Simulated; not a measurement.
A run on Ti₄O₅ that went wrong

Intended: Ti₄O₅, PBE, plane waves and PAW. The input: Its settings were carried over from an input for a code that works in rydberg.

```yaml
crystal:
  lattice:
    - [-3.3061679222, 3.3061679222, 2.0752854791]
    - [3.3061679222, -3.3061679222, 2.0752854791]
    - [3.3061679222, 3.3061679222, -2.0752854791]
  atoms:
    - { symbol: Ti, position: [0.6086975175, 0.2165475175, 0.825245035] }
    - { symbol: Ti, position: [0.2165475175, 0.3913024825, 0.60785] }
    - { symbol: Ti, position: [0.7834524825, 0.6086975175, 0.39215] }
    - { symbol: Ti, position: [0.3913024825, 0.7834524825, 0.174754965] }
    - { symbol: O, position: [0.908870145, 0.3107496375, 0.2196197825] }
    - { symbol: O, position: [0.3107496375, 0.091129855, 0.4018794925] }
    - { symbol: O, position: [0.6892503625, 0.908870145, 0.5981205075] }
    - { symbol: O, position: [0.091129855, 0.6892503625, 0.7803802175] }
    - { symbol: O, position: [0.5, 0.5, 0.0] }
basis:
  ecutwfc: 60
kpoints:
  mp_grid: { grid: [10, 10, 10] }
hamiltonian:
  xc: pbe
scf:
  occupations: { method: gaussian, width: 0.1 }
  max_iter: 99
output:
  forces: true
  stress: true
  eigenvalues: true
```

Command:

```bash
dft run input.yaml --threads 2 --pin off --max-ram 5120MiB --backend cpu --events-out ev --progress --plain --runs-dir out
```

The program printed (HF is the Harris–Foulkes energy, dr2 the density residual in eV):

```text
Warning: basis.ecutwfc = 60 eV is below the records' recommended 420 eV, and the density's cutoff is lower with it unless basis.ecutrho_ratio is high enough to keep the records' density cutoff: compare with a run at a higher cutoff
Pseudopotential: Ti, paw, valence charge 12, recommended cutoff 420 eV (normal)
Pseudopotential: O, paw, valence charge 6, recommended cutoff 420 eV (normal)
Crystal: 9 atoms, lattice volume = 90.738 Å³
Basis set: ecut = 60 eV, 91 PW (Γ), exchange–correlation on 30×30×30 points (8 copies of the dense FFT grid, shifted against one another)
Bands: 48, of which v1, the nominal top of the filled ones, is band 39 counted from 1 (38 counted from 0)
Symmetry: 8 space group operations
Space group: I4/m (ITA 87), of the structure as read, at distance tolerance 4.5e-5 Å
k-points: 144 of 1000
Initial density: superposition of atomic densities, corrected by the library's trained network
SCF iter   1: HF=-12013.628839 eV  Δρ=1.02e0  dr2=6.61e2
SCF iter   2: HF=-11508.855662 eV  Δρ=4.29e-2  dr2=1.81e0
SCF iter   3: HF=-11508.386811 eV  Δρ=9.74e-3  dr2=1.54e-1
SCF iter   4: HF=-11508.339104 eV  Δρ=2.93e-3  dr2=2.01e-2
SCF iter   5: HF=-11508.332941 eV  Δρ=7.84e-4  dr2=8.88e-4
SCF iter   6: HF=-11508.332614 eV  Δρ=1.26e-4  dr2=2.31e-5
SCF iter   7: HF=-11508.318817 eV  Δρ=3.07e-5  dr2=1.41e-6
SCF iter   8: F=-11508.318817 eV  HF=-11508.318817 eV  Δρ=4.67e-6  dr2=1.89e-8
SCF 1 converged in 8 iterations: F = -11508.318817 eV  dr2 = 1.89e-8
SCF converged after 8 iterations
Free energy (F): -11508.318817 eV
E sigma→0 (E₀):  -11508.312582 eV
Entropy (-TS):   -0.012470 eV (-1.386 meV/atom)
Fermi energy:    24.691266 eV
--- Forces (eV/Å), atoms counted from 1 ---
  atom   1  Ti     2.20112349    -0.40369312     0.00000000
  atom   2  Ti     0.40369312     2.20112349     0.00000000
  atom   3  Ti    -0.40369312    -2.20112349     0.00000000
  atom   4  Ti    -2.20112349     0.40369312    -0.00000000
  atom   5  O      6.24909553    -3.10201138     0.00000000
  atom   6  O      3.10201138     6.24909553     0.00000000
  atom   7  O     -3.10201138    -6.24909553     0.00000000
  atom   8  O     -6.24909553     3.10201138     0.00000000
  atom   9  O      0.00000000    -0.00000000     0.00000000
--- Stress (GPa, compression-positive) ---
    -2115.673638      -0.000000       0.000000
        0.000000   -2115.673638       0.000000
        0.000000       0.000000   -2132.043088
  P = ⅓ Tr σ = -2121.1301 GPa (-21211.301 kbar)
```

Problem. The run finished without an error. What is wrong all the same?

Solution. The fault is a cutoff meant in rydberg typed as eV. A bare number is read in eV; 1 Ry is 13.606 eV. The cure is a cutoff in eV, here the recommended one.

The change to the input (which also takes the iteration limit of the reference run):

```diff
 basis:
-  ecutwfc: 60
+  ecutwfc: 420
 scf:
-  max_iter: 99
```

Result of the mended run: a pressure of 2.58 GPa, a largest force of 0.119 eV/Å, no gap. The faulty run's energy lay 149 eV per atom higher.

The mended run took 75 s on 2 threads of Intel(R) Xeon(R) Processor @ 2.50GHz (Skylake/Cascade Lake) (shared host), peak memory 0.69 GiB.